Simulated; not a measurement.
Fe2B: single point with PBE

The system is Fe2B.

```
Fe B
1.0
    -2.54950    2.54950    2.12000
     2.54950   -2.54950    2.12000
     2.54950    2.54950   -2.12000
Fe B
4 2
Direct
  0.66700 0.83300 0.50000
  0.83300 0.33300 0.16600
  0.33300 0.16700 0.50000
  0.16700 0.66700 0.83400
  0.25000 0.25000 0.00000
  0.75000 0.75000 0.00000
```

| Item | Value |
| --- | --- |
| Program | unnamed code |
| Task | single point |
| Functional | PBE |
| Potentials or basis | built-in PAW |
| Cutoff | 420 eV (not typed: the program's choice for these potentials) |
| k mesh | 8 × 8 × 8 |
| Occupations | fermi-dirac, width 0.05 eV |
| Spin | collinear spin, antiferromagnetic start |
| Starting moments | [3.0, -3.0, 3.0, -3.0, 0.0, 0.0] μB |

```json
{
 "Pressure": "-7.3 GPa",
 "Largest force": "0.131 eV/Å",
 "Band gap on the k mesh": "none (metal or under the smearing width)",
 "Net moment": "0.00 μB per cell",
 "Absolute moment": "6.84 μB per cell",
 "Site moments": "Fe +1.57, -1.57; B +0.00 μB"
}
```

Forces in eV/Å, atoms in the order of the input:
```
Fe  -0.092  0.092  0.000
Fe  -0.092 -0.092  0.000
Fe   0.092 -0.092  0.000
Fe   0.092  0.092  0.000
B    0.000  0.000  0.000
B    0.000  0.000  0.000
```

Stress tensor (GPa, compression positive):
```
-6.50  0.00  0.00
 0.00 -6.50  0.00
 0.00  0.00 -8.87
```

Levels at points of the mesh, in eV from the Fermi level:
Spin up:
```csv
k point,band 33,band 34,band 35,band 36,band 37,band 38
"(0.00, 0.00, 0.00)",-0.72,-0.61,-0.32,0.18,0.48,1.58
"(0.00, 0.00, -0.50)",-0.87,-0.62,0.30,0.57,0.96,0.99
"(0.00, -0.50, 0.00)",-0.47,-0.46,-0.46,-0.05,0.38,0.64
"(-0.50, -0.50, 0.00)",-0.68,-0.64,-0.59,0.13,0.29,0.49
"(-0.50, -0.50, -0.50)",-1.42,-0.75,-0.51,0.30,0.30,0.72
```
Spin down:
```csv
k point,band 33,band 34,band 35,band 36,band 37,band 38
"(0.00, 0.00, 0.00)",-0.72,-0.62,-0.32,0.18,0.48,1.58
"(0.00, 0.00, -0.50)",-0.68,-0.64,-0.59,0.13,0.29,0.49
"(0.00, -0.50, 0.00)",-0.47,-0.46,-0.46,-0.05,0.38,0.64
"(-0.50, -0.50, 0.00)",-0.87,-0.62,0.30,0.57,0.96,0.99
"(-0.50, -0.50, -0.50)",-1.42,-0.75,-0.51,0.30,0.30,0.72
```

Run time: 110 s on 2 threads of Arm Neoverse V2, with other jobs on the host, peak memory 1.9 GiB.

Caveat: the magnetic or orbital state may not be the lowest.
